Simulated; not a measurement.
# MgO$_{2}$: energy along a strain

MgO$_{2}$, R-3m, a = 3.210 Å, c = 10.482 Å (as given, not relaxed at this level: -4.8 GPa, forces to 0.30 eV/Å). The structure is a Materials Project entry; whether it is the stable form wasn't checked. The program: PBEsol, PAW, 420 eV, Γ-centred 12×12×12 mesh on 3 atoms, Gaussian smearing 0.05 eV; no spin polarisation. Cell vectors (Å): 1.605 0.927 3.494; -1.605 0.927 3.494; 0.000 -1.853 3.494. The cell is strained by x per cent times the pattern (1 -1 0 0 0 0) in the order xx yy zz yz xz xy (engineering shears), with fractional coordinates held. y is the free energy over the start, V0 = 10.390 Å³/atom.

```
x (%) y (meV/atom)
-6.00             ?
-4.50         19.77
-3.00          8.70
-1.50          2.16
 0.00          0.00
 1.50          2.14
 3.00          8.49
 4.50         19.01
 5.25         25.81
 6.00         33.68
```

Q: Fit y = c1 x + c2 x² + c3 x³ to the other rows, get the stiffness along the pattern, and predict the missing energy.

A: Least squares on the rows shown. y = −0.0079193 x + 0.95747 x² − 0.0035623 x³. The clamped-ion stiffness p·C·p = 2 × 9.575 eV × 160.2 / 10.390 Å³ = 295 GPa (second derivative at the start, which stands under stress). At x = -6.00 the fit asked for gives 35.29 meV/atom. The run gave 35.50 meV/atom, so the fit is 0.21 meV/atom too low, 0.59 % of the span of the series, against an rms of 0.02 meV/atom on the fitted rows. The row lies outside the fitted range. With a term in x⁴ added, a fit to the same known rows predicts 35.52 meV/atom, so most of the miss is curvature that the known rows already hold.

Run times: 10 of the runs behind this (PBEsol single point; inputs of 3 atoms) took 3.6 to 12 s of wall time each (median 8.6 s), on one thread of Intel Xeon at 2.7 GHz. Launch command: `dft run input.yaml --threads 1 --pin off --max-ram 2560MiB --backend cpu --events-out ev --progress --plain --runs-dir out`. The hosts were shared with other jobs. The program was a development build.
